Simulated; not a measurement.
Ti2Co: a faulty run and its cure

The input below was meant for crystalline Ti2Co, with PBEsol, plane waves and PAW.

```yaml
crystal:
  lattice:
    - [0.0, 1.780680605, 1.780680605]
    - [1.780680605, 0.0, 1.780680605]
    - [1.780680605, 1.780680605, 0.0]
  atoms:
    - { symbol: Ti, position: [0.125, 0.125, 0.125] }
    - { symbol: Ti, position: [0.625, 0.125, 0.125] }
    - { symbol: Ti, position: [0.125, 0.125, 0.625] }
    - { symbol: Ti, position: [0.125, 0.625, 0.125] }
    - { symbol: Co, position: [0.5, 0.5, 0.5], spin: 0.59 }
    - { symbol: Co, position: [0.75, 0.75, 0.75], spin: 0.59 }
basis:
  ecutwfc: 420
kpoints:
  mp_grid: { grid: [10, 10, 10] }
hamiltonian:
  xc: pbesol
scf:
  occupations: { method: gaussian, width: 0.1 }
  max_iter: 62
output:
  forces: true
  stress: true
  eigenvalues: true
  populations: true
magnetization:
  spin_polarized: true
```

Command:

```bash
dft run input.yaml --threads 1 --pin off --max-ram 2560MiB --backend cpu --events-out ev --progress --plain --runs-dir out
```

Output, shortened (HF is the Harris–Foulkes energy, dr2 the density residual in eV):

```text
Symmetry: 48 space group operations
Space group: Fd-3m (ITA 227), of the structure as read, at distance tolerance 2.2e-5 Å
k-points: 47 of 1000
PAW frozen core: Ti, regenerated for the run's functional, and the local potential with it (the file was generated under x = pbe(κ = 0.804, μ = 0.2195), c = pbe(β = 0.0667))
PAW frozen core: Co, regenerated for the run's functional, and the local potential with it (the file was generated under x = pbe(κ = 0.804, μ = 0.2195), c = pbe(β = 0.0667))
Initial density: superposition of atomic densities
Starting moments: Σ|m| = 1.18 μB on 2 of 6 sites
SCF iter   1: HF=-19322.444053 eV  Δρ=1.41e0 (↑1.41e0 ↓1.28e0) dr2=5.90e2  dr2_m=1.12e0  M=0.095 μB ∫|m|=0.119 μB
spin=Collinear: Kerker preconditioning applied to the charge; magnetization (m = ρ↑ − ρ↓) channel mixes plain (no charge-response kernel on spin).
SCF iter   2: HF=-19189.747546 eV  Δρ=5.45e-1 (↑5.23e-1 ↓5.45e-1) dr2=5.74e1  dr2_m=7.10e-1  M=0.012 μB ∫|m|=0.036 μB
SCF iter   3: HF=-19284.090889 eV  Δρ=3.67e-1 (↑3.01e-1 ↓3.67e-1) dr2=1.22e1  dr2_m=2.44e-1  M=0.020 μB ∫|m|=0.021 μB
SCF iter   4: HF=-19404.256671 eV  Δρ=3.71e-1 (↑3.42e-1 ↓3.71e-1) dr2=2.92e1  dr2_m=2.63e-2  M=0.009 μB ∫|m|=0.009 μB
   ...
SCF iter  10: HF=-19424.771725 eV  Δρ=1.37e-5 (↑1.37e-5 ↓1.33e-5) dr2=2.97e-8  dr2_m=3.68e-10  M=-0.000 μB ∫|m|=0.000 μB
SCF iter  11: HF=-19424.771737 eV  Δρ=1.22e-5 (↑1.22e-5 ↓1.12e-5) dr2=2.65e-8  dr2_m=4.76e-11  M=0.000 μB ∫|m|=0.000 μB
SCF iter  12: F=-19424.771737 eV  HF=-19424.771737 eV  Δρ=7.66e-7 (↑6.69e-7 ↓7.66e-7) dr2=1.36e-10  dr2_m=2.55e-12  M=0.000 μB ∫|m|=0.000 μB
SCF 1 converged in 12 iterations: F = -19424.771737 eV  dr2 = 1.36e-10
WARN: the starting moments were not kept: the SCF closed with an absolute magnetisation of 2.6e-7 μB, where they sum to 1.18 μB in size (2 sites). That is at most 0.1 of that sum. Measured as dr2_m measures the in/out step, that magnetisation stands 2.6e-14 eV from none, at or under the dr2_threshold of 1.0e-7 eV: it is no larger than a step whose dr2_m would equal this threshold. The system may hold no moment …
SCF converged after 12 iterations
Magnetization: 0.0000 μB (41.0000 up, 41.0000 down)
Absolute magnetization: 0.0000 μB (∫|ρ↑−ρ↓|, with the PAW one-centre terms)
Per-site moments (μB) at R_I (Å): [(3.5420e-8, 0.5193), (3.5420e-8, 0.5193), (3.5420e-8, 0.5193), (3.5420e-8, 0.5193), (1.5817e-8, 0.6090), (1.5817e-8, 0.6090)]
Free energy (F): -19424.771737 eV
E sigma→0 (E₀):  -19424.769125 eV
Entropy (-TS):   -0.005223 eV (-0.871 meV/atom)
Fermi energy:    111.862278 eV
--- Forces (eV/Å), atoms counted from 1 ---
  atom   1  Ti    -0.00000000    -0.00000000    -0.00000000
  atom   2  Ti    -0.00000000     0.00000000     0.00000000
  atom   3  Ti    -0.00000000    -0.00000000     0.00000000
  atom   4  Ti    -0.00000000     0.00000000    -0.00000000
  atom   5  Co     0.00000000    -0.00000000    -0.00000000
  atom   6  Co     0.00000000     0.00000000     0.00000000
--- Stress (GPa, compression-positive) ---
    18178.234914       0.000000      -0.000000
        0.000000   18178.234914      -0.000000
        0.000000      -0.000000   18178.234914
  P = ⅓ Tr σ = 18178.2349 GPa (181782.349 kbar)
```

Question: The run converged, but its numbers aren't those of the intended crystal and state. Why?

Answer: The fault is lattice vectors converted from bohr twice. Every length is 0.529 of its true value, so the cell is crushed to 15 % of its volume. The cure is the vectors in angstrom.

Fix (which also takes the iteration limit of the reference run):

```diff
 crystal:
   lattice:
-    - [0.0, 1.780680605, 1.780680605]
-    - [1.780680605, 0.0, 1.780680605]
-    - [1.780680605, 1.780680605, 0.0]
+    - [0.0, 3.365, 3.365]
+    - [3.365, 0.0, 3.365]
+    - [3.365, 3.365, 0.0]
   atoms:
-    - { symbol: Co, position: [0.5, 0.5, 0.5], spin: 0.59 }
-    - { symbol: Co, position: [0.75, 0.75, 0.75], spin: 0.59 }
+    - { symbol: Co, position: [0.5, 0.5, 0.5], spin: 0.65 }
+    - { symbol: Co, position: [0.75, 0.75, 0.75], spin: 0.65 }
 scf:
-  max_iter: 62
```

Result of the mended run: a pressure of 15.99 GPa, no gap. The faulty run's energy lay 109 eV per atom higher. The faulty run also carried warnings: seeded moment not kept.

Time of the mended run: 56 s on 1 thread of Intel(R) Xeon(R) Processor @ 2.70GHz, on a shared host, peak memory 0.61 GiB.